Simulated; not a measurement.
Runs of the program on SiC (Moissanite 3C). The structure is cubic, space group F-43m (No. 216). Conventional cell: a = 4.358 Å, b = 4.358 Å, c = 4.358 Å, α = 90.00°, β = 90.00°, γ = 90.00°. Si (site symmetry -43m) is surrounded by 4 C at 1.89 Å. C (site symmetry -43m) is surrounded by 4 Si at 1.89 Å.

```tsv
task	level	potentials or basis	cell	cutoff (eV)	gap on the mesh (eV)	pressure (GPa)	V0 of scaled cells (Å³/atom)	B0 (GPa)
relaxation of cell and atoms	PBEsol+D3(BJ)	built-in PAW	relaxed	420	1.23	0.0	-	-
equation of state	r2SCAN+rVV10	built-in PAW	as given	500	-	-	(b)	229
single point	PBE	built-in PAW	as given	800	(a)	3.3	-	-
equation of state	BLYP+D4	built-in PAW	as given	420	-	-	10.30	212
equation of state	PBE	NC	as given	1116	-	-	10.51	212
```

Alike in all rows: no spin polarisation; k mesh 10 × 10 × 10; smearing fermi-dirac 0.05 eV.

Fill in the values left out.

(a) 1.36; (b) 10.31.

Caveats: the plane-wave basis is chosen anew once the cell has moved, so the energies of steps on either side of that aren't comparable (some runs); the PAW data sets come from PBE, with cores solved anew for the run's functional, which leaves a small shift of forces and pressure (some runs); the PAW data sets were made with another functional, which shifts forces and pressure a little (some runs); the potentials were made for another functional, which shifts forces and pressure (some runs).

A k mesh can miss the band edges.

Timing: 5 timed runs behind this (inputs of 2 atoms) took 0.86 to 16 s of wall time each (median 5.9 s), on 2 threads of Intel Xeon at 2.6 GHz (Ice Lake). Of these: PBE single point, 0.86 s; PBEsol+D3(BJ) cell relaxation, 2 s; BLYP+D4 equation of state, 5.9 s; PBE equation of state, 12 s. The times give a sense of scale, and aren't a controlled comparison. The hosts were shared, and the program was a development build.
